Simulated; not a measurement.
LaTaO4: pressure and energy above given cell as volume ratio varies

Plane-wave density functional theory, PAW datasets, Gaussian smearing 0.05 eV: equation of state, the given cell scaled in volume with shape and atoms relaxed at each volume. The results are calculated, by an electronic-structure code.

The cell before it is scaled or strained (space group Cmc2_1, No. 36):
```
CELL_PARAMETERS angstrom
1.97610 -7.35620 0.00000
1.97610 7.35620 0.00000
0.00000 0.00000 5.64900
ATOMIC_POSITIONS crystal
La 0.82870 0.17130 0.82820
La 0.17130 0.82870 0.32820
Ta 0.58510 0.41490 0.78100
Ta 0.41490 0.58510 0.28100
O 0.69900 0.30100 0.57460
O 0.30100 0.69900 0.07460
O 0.66320 0.33680 0.04790
O 0.33680 0.66320 0.54790
O 0.08650 0.91350 0.74810
O 0.91350 0.08650 0.24810
O 0.53070 0.46930 0.43820
O 0.46930 0.53070 0.93820
```

Settings of every row: paw set soft_2; functional r2SCAN; spin treatment none; moment partition spheres; spin axis none; wave cutoff 500 eV; k mesh 6x6x4; symmetry use detected.

Atom hubbard u: 0 on all atoms.

Limits: no spin-orbit coupling, which can matter with elements this heavy.

```
row  volume ratio  V (Å³/atom)  pressure (GPa)  energy above given cell (meV per atom)
  1          0.96       13.139           5.715                                    9.37
  2          0.98       13.412           2.699                                    2.25
  3             1       13.686               0                                       0
  4          1.02        13.96          -2.368                                    2.08
  5          1.04       14.234               ?                                       ?
  6          1.07       14.644          -6.887                                   22.53
```

Question: what pressure and energy above given cell should row 5 give?

Worked fit of pressure. Take u = (V_r/V)^(2/3) − 1 with V_r = 13.686 Å³ an atom, which is twice the finite (Eulerian) strain; such expansions in the strain, on which the Birch-Murnaghan equation of state is built, carry the rest volume and the bulk modulus. The shown rows have u = 0.02757, 0.01357, 0, -0.01313, -0.0441. Least squares give pressure = −0.0056 + 188.004 × u + 722.56 × u² GPa; a straight line predicts inner rows, each left out in turn, worse (root mean square 0.46 against 0.027 GPa). The rows lie off it by -0.012, 0.020, 0.006, -0.018, 0.004 (root mean square 0.014 GPa). The pressure vanishes at u = 0.0000, or V = 13.69 Å³ an atom, and there the bulk modulus with shape and atoms relaxed is B = −V dP/dV = (2/3)(1 + u) dP/du = 125 GPa. The withheld row has u = -0.02583, so the fit gives −0.0056 + 188.004 × (-0.02583) + 722.56 × (-0.02583)² = -4.380 GPa.

The calculation gave -4.409 GPa. The fit lies 0.029 GPa (0.23 % of the column's range) above it; its largest miss of a shown row is 0.020 GPa.

Worked fit of energy above given cell. Take u = (V_r/V)^(2/3) − 1 with V_r = 13.686 Å³ an atom, which is twice the finite (Eulerian) strain; such expansions in the strain, on which the Birch-Murnaghan equation of state is built, carry the rest volume and the bulk modulus. The shown rows have u = 0.02757, 0.01357, 0, -0.01313, -0.0441. Least squares give energy above given cell = 0.054 + 10.06 × u + 11799.4 × u² meV per atom; a straight line predicts inner rows, each left out in turn, worse (root mean square 7.3 against 0.17 meV per atom). The rows lie off it by 0.07, -0.11, -0.05, 0.12, -0.03 (root mean square 0.083 meV per atom). Its lowest point lies at u = -0.0004, or V = 13.69 Å³ an atom, and the curvature there gives the bulk modulus with shape and atoms relaxed, B = (4/9)(1 + u)² E″(u)/V = 123 GPa. The withheld row has u = -0.02583, so the fit gives 0.054 + 10.06 × (-0.02583) + 11799.4 × (-0.02583)² = 7.67 meV per atom.

The calculation gave 7.93 meV per atom. The fit lies 0.26 meV per atom (3.3 % of the value, 1.2 % of the column's range) below it; its largest miss of a shown row is 0.12 meV per atom.

Wall-clock times with 12 atoms in the input, where recorded: r2SCAN single point, 2.2 min; r2SCAN fixed-volume relaxation (5 runs), 2.6 to 3.9 min each. They ran on 4 threads of Arm Neoverse V2. Launch command: `dft run input.yaml --threads 4 --pin off --max-ram 8192MiB --backend cpu --events-out ev --progress --plain --runs-dir out`. This isn't a like-for-like benchmark. The hosts were shared with other jobs. The program was a development build.
